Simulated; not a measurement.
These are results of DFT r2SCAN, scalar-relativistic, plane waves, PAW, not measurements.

Cutoff 500 eV; k points 6×6×6 on the computed 8-atom cell (Γ-centred); Gaussian smearing, width 0.02 eV; no spin polarisation.

Structure with the computed forces (eV/Å) in the last three columns:

```xyz
8
Lattice="2.5353 1.4637 4.6426 -2.5353 1.4637 4.6426 0.0000 -2.9275 4.6426" Properties=species:S:1:pos:R:3:forces:R:3 pbc="T T T" pressure_GPa=8.49
Cd    0.0000    0.0000    6.9639    0.0000    0.0000    0.0000
Pd    0.0000    0.0000    0.0000    0.0000    0.0000    0.0000
F    -0.8787   -1.3374    8.1732   -2.0330   -1.5730    1.7570
F     1.5976   -0.0923    8.1732    2.3780   -0.9740    1.7570
F    -0.7188    1.4297    8.1732   -0.3460    2.5470    1.7570
F     0.8787    1.3374    5.7546    2.0330    1.5730   -1.7570
F    -1.5976    0.0923    5.7546   -2.3780    0.9740   -1.7570
F     0.7188   -1.4297    5.7546    0.3460   -2.5470   -1.7570
```

Stress tensor (GPa, compression positive):

```
 7.17  0.00  0.00
 0.00  7.17  0.00
 0.00  0.00 11.12
```

Cost: 1 run of about 0.11 core-minutes, on AMD EPYC 9R45 (Zen 5) (shared hosts).